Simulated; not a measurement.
# Gradients around a point defect in ZnS with a Zn vacancy

Defect: a Zn vacancy, cell charge -2, 31 atoms; a supercell of ZnS (space group P6_3mc) built from a structure deposited in the COD, with the ions relaxed around the defect (PBE).

Space group P3m1 (No. 156); a = 7.6454, c = 12.5200 Å, γ = 120.00°.

| site | Wyckoff | site symmetry | x | y | z |
| --- | --- | --- | --- | --- | --- |
| Zn1 | 3d | .m. | 0.8322 | 0.6643 | 0.0107 |
| Zn3 | 1b | 3m. | 0.3333 | 0.6667 | 0.0045 |
| Zn5 | 3d | .m. | 0.8381 | 0.6762 | 0.4957 |
| Zn7 | 1b | 3m. | 0.3333 | 0.6667 | 0.4928 |
| Zn9 | 3d | .m. | 0.9838 | 0.4919 | 0.2401 |
| Zn12 | 3d | .m. | 0.1665 | 0.8335 | 0.7517 |
| Zn15 | 1c | 3m. | 0.6667 | 0.3333 | 0.7527 |
| S16 | 3d | .m. | 0.8418 | 0.6836 | 0.1913 |
| S18 | 1b | 3m. | 0.3333 | 0.6667 | 0.1894 |
| S20 | 3d | .m. | 0.8328 | 0.6657 | 0.6873 |
| S22 | 1b | 3m. | 0.3333 | 0.6667 | 0.6852 |
| S24 | 1a | 3m. | 0.0000 | 0.0000 | 0.4340 |
| S25 | 3d | .m. | 0.9975 | 0.4988 | 0.4360 |
| S28 | 3d | .m. | 0.1663 | 0.8337 | 0.9382 |
| S31 | 1c | 3m. | 0.6667 | 0.3333 | 0.9382 |

One atom of each set is listed.

The vacancy sits at fractional position (0.0000, 0.0000, 0.2500).

Method: Kohn–Sham DFT, PBE, plane waves and PAW, scalar-relativistic, 420 eV cutoff, Γ-centred 3×3×2 k-points, Fermi–Dirac smearing 0.01 eV, cell charge -2.

V_zz is the principal component of the electric field gradient with the largest magnitude, η = (V_xx − V_yy)/V_zz and C_Q = eQV_zz/h.

Moments used: Q(33S) = -69.40 mb; Q(67Zn) = 122.0 mb.

The last gradient column comes from a run on the pure host: its own cell of 8 atoms at the same lattice, PBE, 10×10×3 k-points, ions relaxed with PBE. Small differences can come from the two k-meshes.

(1) List the sites by distance from the defect with their parameters.

## Answers

(1) The run is not spin-polarised.

```json
{"site": "S16", "atoms alike": "3", "distance (Å)": "2.22", "V_zz (10²¹ V/m²)": "-7.21", "η": "0.20", "C_Q (MHz)": "12.1", "V_zz (η) in the pure host": "0.11 (0.00)"}
{"site": "S24", "atoms alike": "1", "distance (Å)": "2.30", "V_zz (10²¹ V/m²)": "-8.25", "η": "0.00", "C_Q (MHz)": "13.8", "V_zz (η) in the pure host": "0.18 (0.00)"}
{"site": "Zn1", "atoms alike": "3", "distance (Å)": "3.73", "V_zz (10²¹ V/m²)": "-4.38", "η": "0.24", "C_Q (MHz)": "-12.9", "V_zz (η) in the pure host": "0.15 (0.00)"}
{"site": "Zn5", "atoms alike": "3", "distance (Å)": "3.75", "V_zz (10²¹ V/m²)": "-3.45", "η": "0.49", "C_Q (MHz)": "-10.2", "V_zz (η) in the pure host": "0.15 (0.00)"}
{"site": "Zn9", "atoms alike": "3", "distance (Å)": "3.83", "V_zz (10²¹ V/m²)": "-4.95", "η": "0.95", "C_Q (MHz)": "-14.6", "V_zz (η) in the pure host": "-0.007 (0.00)"}
{"site": "S25", "atoms alike": "3", "distance (Å)": "4.48", "V_zz (10²¹ V/m²)": "-1.42", "η": "0.46", "C_Q (MHz)": "2.38", "V_zz (η) in the pure host": "0.18 (0.00)"}
{"site": "S22", "atoms alike": "1", "distance (Å)": "7.01", "V_zz (10²¹ V/m²)": "-0.46", "η": "0.00", "C_Q (MHz)": "0.773", "V_zz (η) in the pure host": "0.11 (0.00)"}
{"site": "Zn15", "atoms alike": "1", "distance (Å)": "7.63", "V_zz (10²¹ V/m²)": "-0.97", "η": "0.00", "C_Q (MHz)": "-2.87", "V_zz (η) in the pure host": "-0.007 (0.00)"}
```

The nearest sites are listed, then the nearest (where missing) and the farthest of each element: 8 of 15 sites, with |V_zz| up to 2.54 on the others.

Against the pure host, among the host's own atoms, the gradient tensor moves most on S24 at 2.30 Å, by 8.43 along its most changed direction (V_zz from 0.18 to -8.25); on Zn15, the farthest listed (7.63 Å), it moves by 0.97. On S16 and Zn5 the largest value lies along another axis than in the host, so the two V_zz can't be compared directly. On S24, Zn1, S25 and S22 the defect's part outweighs the host's, and V_zz turns sign along the same axis.

The defect repeats with the cell of 31 atoms, so it feels its images. Zn9, S25, S22 and Zn15 lie about as near to a second image as to the first, so V_zz and η there (zeros too) aren't those beside a lone defect. A uniform background compensates the cell's charge. Where η is near 1 the sign of V_zz means little.

Timing: of two timed runs behind this (inputs of 8 to 31 atoms), the shorter took 65 s of wall time and the longer 7.5 min, on one thread of Arm Neoverse N1 or Arm Neoverse V1. Launch command: `dft run input.yaml --threads 1 --pin off --max-ram 3072MiB --backend cpu --events-out ev --progress --plain --runs-dir out`. The machines were shared, and the program was a development build.
